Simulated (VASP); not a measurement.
Sr3SnO:

```
Sn Sr O
1.0
     5.12000    0.00000    0.00000
     0.00000    5.12000    0.00000
     0.00000    0.00000    5.12000
Sn Sr O
1 3 1
Direct
  0.00000 0.00000 0.00000
  0.50000 0.50000 0.00000
  0.50000 0.00000 0.50000
  0.00000 0.50000 0.50000
  0.50000 0.50000 0.50000
```

- Program: VASP 6.6.1
- Task: relaxation of cell and atoms
- Functional: RPBE
- Dispersion: D3(BJ)
- Potentials or basis: VASP PAW PBE potentials, release 64 (Sn_d, Sr_sv, O)
- Cutoff: 600 eV
- k mesh: 5 × 5 × 5
- Occupations: fermi-dirac, width 0.05 eV
- Spin: no spin polarisation

At the start: pressure -13.5 GPa; volume 26.84 Å³/atom.

How do energy, volume and symmetry change on relaxing?

Over 6 steps the energy falls by 302.7 meV/atom and the volume is 21.10 Å³/atom (-21.4 %); space group Pm-3m (No. 221, to 0.05 Å).

The path:
| step | energy change (eV) | largest force (eV/Å) | pressure (GPa) | volume (Å³) |
| --- | --- | --- | --- | --- |
| 1 | 0.0000 | 0.0000 | -13.46 | 134.22 |
| 2 | -1.1338 | 0.0000 | 12.69 | 95.00 |
| 3 | -1.5132 | 0.0000 | -0.10 | 105.61 |
| 4 | -1.5128 | 0.0000 | 0.39 | 105.09 |
| 5 | -1.5130 | 0.0000 | -0.28 | 105.83 |
| 6 | -1.5133 | 0.0000 | 0.01 | 105.50 |

Final structure:
```
CELL_PARAMETERS angstrom
4.72523 0.00000 0.00000
0.00000 4.72523 0.00000
0.00000 0.00000 4.72523
ATOMIC_POSITIONS crystal
Sn 0.00000 0.00000 0.00000
Sr 0.50000 0.50000 0.00000
Sr 0.50000 0.00000 0.50000
Sr 0.00000 0.50000 0.50000
O 0.50000 0.50000 0.50000
```

Caveat: the volume moved by over 15 % at a fixed basis, so the end points are rough; the PAW data sets were made with another functional, which shifts forces and pressure a little; the volume moved by -21 % from the deposited cell, more than functionals usually miss; pairwise dispersion overbinds metals, which lowers pressure and volume.

The RPBE+D3(BJ) cell relaxation behind this (5 atoms in its input) took 3.4 min (wall time) on one MPI rank of Intel Xeon Platinum 8488C (Sapphire Rapids). Command: `mpirun -np 1 vasp_std > vasp.out`. The host was shared with other jobs.
